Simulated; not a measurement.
ZrSeS:

```
Zr Se S
1.0
     3.75002    0.00000    0.00000
    -1.87501    3.24762    0.00000
     0.00000    0.00000    6.23482
Zr Se S
1 1 1
Direct
  0.00000 0.00000 0.01251
  0.66667 0.33333 0.75338
  0.33333 0.66667 0.23411
```

The cell comes from a database or a generator and needn't be the stable form of this composition.

Base run:

```yaml
Program: an electronic-structure code
Functional: LDA
Potentials_or_basis: built-in PAW
Cutoff: 420 eV
Density_cutoff: 1680 eV
k_mesh: 8 × 8 × 5
Occupations: fermi-dirac, width 0.05 eV
Spin: no spin polarisation
```

Its results: band gap on the k mesh 0.61 eV, indirect (least direct gap 1.17 eV); pressure -4.4 GPa; largest force 0.332 eV/Å.

**Question.** After a change of settings the same cell gave: band gap on the k mesh 1.02 eV, indirect (least direct gap 1.58 eV); pressure 0.0 GPa; largest force 0.022 eV/Å. Which change was it?
A. functional from LDA to PBEsol
B. functional from LDA to r2SCAN; cutoff from 420 eV to 500 eV; density cutoff from 1680 eV to 2000 eV
C. k mesh from 8 × 8 × 5 to 12 × 12 × 4; occupations from fermi-dirac, width 0.05 eV to fixed; potential files from those of the base run to others of the same set
D. functional from LDA to PBEsol; spin from no spin polarisation to spin-orbit coupling, no magnetisation; potential files from those of the base run to others of the same set

**Answer.** B.

r2SCAN gives the wider gap, since meta-GGAs in the generalised Kohn-Sham scheme recover part of the derivative discontinuity.

Caveats: the PAW data sets come from PBE, with cores solved anew for the run's functional, which leaves a small shift of forces and pressure.

Not every run made on this cell is shown here.

Wall time of the runs with 3 atoms in the input: LDA band structure (2 runs), 4.5 to 15 s each on 1 to 2 threads; PBEsol band structure, 12 s on 2 threads; r2SCAN band structure, 19 s on 2 threads; PBEsol band structure with spin-orbit coupling, 54 s on 2 threads. They ran on various AMD EPYC, Arm Neoverse and Intel Xeon processors. This isn't a like-for-like benchmark. The hosts were shared with other jobs. The program was a development build.
